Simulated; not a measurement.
**Structures of LiAg₃: which is lowest?**

Plane-wave DFT with scalar-relativistic PAW potentials, cutoff 500 eV, Γ-centred meshes chosen by cell and gap, Gaussian smearing with energies taken to zero width. Every cell was relaxed (cell and atoms) in a run of its own, within the symmetry of its start. Functional: r2SCAN.

Relaxed structures (starts from databases or built by putting these elements on another compound's sites):
A. Fm-3m, 4 atoms in the computed cell, a = 6.446 Å; sites (symmetry × multiplicity) Li m-3m × 4, Ag -43m × 8 + m-3m × 4; start: built
B. Pm-3m, 4 atoms in the computed cell, a = 4.044 Å; sites (symmetry × multiplicity) Li m-3m × 1, Ag 4/mm.m × 3; start: built
C. I4/mmm, 4 atoms in the computed cell, a = 4.041 Å, c = 8.115 Å; sites (symmetry × multiplicity) Li 4/mmm × 2, Ag -4m2 × 4 + 4/mmm × 2; start: database

Rank them by energy. Could pressure change the order?

| structure | group | E − E(lowest) (meV/atom) | V (Å³/atom) | gap on mesh (eV) |
| --- | --- | --- | --- | --- |
| C | I4/mmm | 0.0 | 16.57 | 0.00 |
| B | Pm-3m | 4.7 | 16.53 | 0.00 |
| A | Fm-3m | 27.2 | 16.74 | 0.00 |

C and B are level within the 5 meV/atom that separate runs leave open. The two lowest differ in volume by under 3 %, too little for a first-order estimate of what pressure does to that pair (other pairs aren't weighed here). Other structures may lie lower than all of these, and vibrations aren't counted.

Time and hardware: 3 timed runs behind this (r2SCAN cell relaxation; inputs of 4 atoms) took 42 to 62 s of wall time each, on 1 to 2 threads of Arm Neoverse V2 or Intel Xeon 6975P-C (Granite Rapids). Launch command of the longest: `dft run input.yaml --threads 2 --pin off --max-ram 5120MiB --backend cpu --events-out ev --progress --plain --runs-dir out`. The hosts were shared with other jobs. The program was a development build.
